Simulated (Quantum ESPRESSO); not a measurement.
## NbAgO3 under changes of volume

One of the cells (13.032 Å³/atom); the others are scaled copies at fixed shape and fractional positions:

```
Ag Nb O
1.0
     4.02399    0.00000    0.00000
     0.00000    4.02399    0.00000
     0.00000    0.00000    4.02399
Ag Nb O
1 1 3
Direct
  0.50000 0.50000 0.50000
  0.00000 0.00000 0.00000
  0.00000 0.00000 0.50000
  0.00000 0.50000 0.00000
  0.50000 0.00000 0.00000
```

The cell comes from a database or a generator and needn't be the stable form of this composition.

| Property | Result |
| --- | --- |
| Program | Quantum ESPRESSO 7.5 |
| Functional | PBEsol |
| Potentials or basis | GBRV 1.5 PBEsol |
| Cutoff | 762 eV |
| Density cutoff | 6095 eV |
| k mesh | 7 × 7 × 7 |
| Occupations | fermi-dirac, width 0.05 eV |
| Spin | no spin polarisation |

```tsv
volume (Å³/atom)	energy over the lowest point (meV/atom)	pressure (GPa)	gap on the mesh (eV)
12.250	0.00	1.2	1.49
12.510	1.14	-3.1	1.46
12.771	8.96	-7.0	1.44
13.032	22.67	-10.4	1.41
13.292	41.66	-13.5	1.38
13.553	65.32	-16.2	1.35
13.814	?	?	?
```

Problem. What does the run at 13.814 Å³/atom give?

Solution. Energy over the lowest point 93.13 meV/atom; pressure -18.5 GPa; gap on the mesh 1.32 eV.

Worked out: A Birch-Murnaghan fit of order 3 (a polynomial in V^(-2/3)) to the other rows has its minimum at 12.34 Å³/atom with B0 = V·E''(V) = 210 GPa and B' = 4.6. It gives 93.18 meV/atom at 13.814 Å³/atom, against the run's 93.13, and -dE/dV = -18.3 GPa, against -18.5. A straight line through the other rows of the gap, of slope -1.37 eV per unit of ln V, extrapolates to 1.33 eV, against the run's 1.32.

Energies are extrapolated to zero smearing.

Caveats: an odd mesh through Γ misses points on the zone boundary, where band edges often lie. Spin-orbit coupling on Ag, Nb is left out.

Cost: 7 timed runs behind this (PBEsol single point; inputs of 5 atoms) took 17 to 22 s of wall time each (median 20 s), on 2 MPI ranks of Intel Xeon 6975P-C (Granite Rapids). Launch command: `OMP_NUM_THREADS=1 mpirun -n 2 pw.x -nk 2 -in pw.in > pw.out`. The hosts were shared, so the times are rough.
